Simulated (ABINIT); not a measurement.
CeSb:

```xyz
2
Lattice="0.0000 3.1995 3.1995 3.1995 0.0000 3.1995 3.1995 3.1995 0.0000" Properties=species:S:1:pos:R:3 pbc="T T T"
Ce    0.0000    0.0000    0.0000
Sb    3.1995    3.1995    3.1995
```

Base run:

```yaml
Program: ABINIT 10.8.3 (patched build)
Functional: r2SCAN
Potentials_or_basis: JTH PAW PBE v2.0
Cutoff: 653 eV
k_mesh: 7 × 7 × 7
Occupations: fermi-dirac, width 0.05 eV
Spin: collinear spin, ferromagnetic start
Starting_moments: "[1.0, 0.0] μB"
```

Its results: band gap on the k mesh none (metal or under the smearing width); pressure -0.7 GPa; net moment 0.23 μB per cell; site moments Ce +0.22; Sb -0.02 μB.

**Question.** The run is repeated on the same cell with these changes: potentials or basis from JTH PAW PBE v2.0 to unnamed-code PAW PBE default generated set, frozen core; cutoff from 653 eV to 490 eV; fine-grid cutoff from 1251.72 eV to 979.61 eV. What comes out?

**Answer.** Band gap on the k mesh none (metal or under the smearing width); pressure 2.2 GPa; net moment 0.97 μB per cell; site moments Ce +0.97; Sb -0.03 μB.

Caveats: the magnetic or orbital state may not be the lowest; small starting moments can end in a higher magnetic state in this program; the PAW data sets were made with another functional, which shifts forces and pressure a little; spin-orbit coupling is left out, which moves the levels of the heavy elements; without U or exact exchange the f levels are misplaced, which can close gaps and shift moments and volumes.

Of two timed runs behind this (r2SCAN single point; inputs of 2 atoms), the shorter needed 3.2 min of wall time and the longer 4.9 min, on 4 MPI ranks of Arm Neoverse V2. Launch command: `mpirun --bind-to none -np 4 abinit run.abi > log 2>&1`. The hosts were shared, so the times are rough.
